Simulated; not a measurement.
YSb: strain energy, fitted

YSb, Fm-3m, a = 6.204 Å. The structure is a COD entry; whether it is the stable form wasn't checked. The program: PBE, PAW, 420 eV, Γ-centred 10×10×8 mesh on 4 atoms, Gaussian smearing 0.10 eV; no spin polarisation. Series: biaxial strain in the a-b plane, c and atoms relaxed; x is the strain in per cent. The axes a, b, c are those of the computed cell (4.387, 4.387, 6.204 Å), along [1 1 0], [-1 1 0], [0 0 1] of the cell named above. y is the free energy over the unstrained cell, V0 = 29.853 Å³/atom.

```
x (%) y (meV/atom)
 -6.0             ?
 -4.0         54.83
 -2.0         12.85
  0.0          0.00
  2.0         10.70
  4.0         40.27
  6.0         84.70
```

Fit y = c2 x² + c3 x³ to the other rows, turn c2 into a modulus, and predict the missing energy.

Least squares on the rows shown. y = 2.9880 x² − 0.10711 x³. In eV per unit strain² c2 is 29.88; M is the biaxial modulus (E = M V0 ε²): 29.88 × 160.2 / (29.853) = 160 GPa. The unstrained cell keeps some stress along the strain, worth a slope of -0.11 meV/atom per %, which the form leaves out. At x = -6.0 the fit asked for gives 130.70 meV/atom. The run gave 132.78 meV/atom, so the fit is 2.08 meV/atom too low, 1.6 % of the span of the series, against an rms of 0.38 meV/atom on the fitted rows. The row lies outside the fitted range. With a term in x⁴ added, a fit to the same known rows predicts 133.92 meV/atom, a smaller miss on the other side.

Wall times with 4 atoms in the input, where recorded: PBE single point, 8.8 s; PBE cell relaxation (6 runs), 64 to 90 s each. They ran on one thread (processor not recorded). Launch command: `dft run input.yaml --threads 1 --pin off --max-ram 1331MiB --backend cpu --events-out ev --progress --plain --runs-dir out`. Each time covers all that its run computed. The program was a development build.
